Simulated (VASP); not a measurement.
A run of VASP 6.6.1:

The input INCAR:

```
PREC     = Accurate       # precision mode
ENCUT    = 520            # plane-wave cutoff, eV
EDIFF    = 1E-7           # SCF threshold, eV
ISMEAR   = -1             # smearing method
SIGMA    = 0.05           # smearing width, eV
LREAL    = F              # projectors in reciprocal space
LASPH    = T              # aspherical terms in the spheres
NELM     = 100            # most SCF steps
ALGO     = Normal         # electronic algorithm
ISIF     = 2              # what is computed and relaxed
LWAVE    = F              # write WAVECAR
LCHARG   = T              # write CHGCAR
GGA      = PE             # functional
LELF     = T              # ELF
LVHAR    = T            
NBANDS   = 60             # bands
```

File KPOINTS:

```
regular mesh
0
Gamma
  4 4 7
```

POSCAR

```
WO3
1.0
    7.2980000000      0.0000000000      0.0000000000
   -3.6490000000      6.3202533968      0.0000000000
    0.0000000000      0.0000000000      3.8990000000
W O
3 9
Direct
   -0.0055350000      0.4970010000      0.0019350000
    0.4997080000      0.4940460000      0.0024970000
    0.4989690000     -0.0046010000      0.0037250000
    0.4209900000      0.2078760000     -0.0030050000
    0.2106320000      0.7844840000      0.0000020000
    0.7925530000      0.5776890000      0.0074760000
    0.5734370000      0.7948320000      0.0014460000
    0.7898680000      0.2128660000      0.0112070000
    0.2117860000      0.4219300000     -0.0048130000
   -0.0018030000      0.4994700000      0.4995940000
    0.5088660000      0.5069170000      0.4981280000
    0.5074980000      0.0038700000      0.5052660000
```

Potentials or basis: VASP PAW PBE potentials, release 64 (W_sv, O).

The run is started by

```sh
$ cat potpaw_PBE.64/W_sv/POTCAR potpaw_PBE.64/O/POTCAR > POTCAR
$ mpirun -np 1 vasp_std > vasp.out
```

Hardware: 1 thread of Intel(R) Xeon(R) Platinum 8259CL CPU @ 2.50GHz (Skylake/Cascade Lake), with other jobs on the host.

Task: Estimate the wall time of this run.

Result: Wall time 13 min on 1 thread of Intel(R) Xeon(R) Platinum 8259CL CPU @ 2.50GHz (Skylake/Cascade Lake) (shared host), peak memory 0.56 GiB. Counts: scf iterations 19, k points 58.
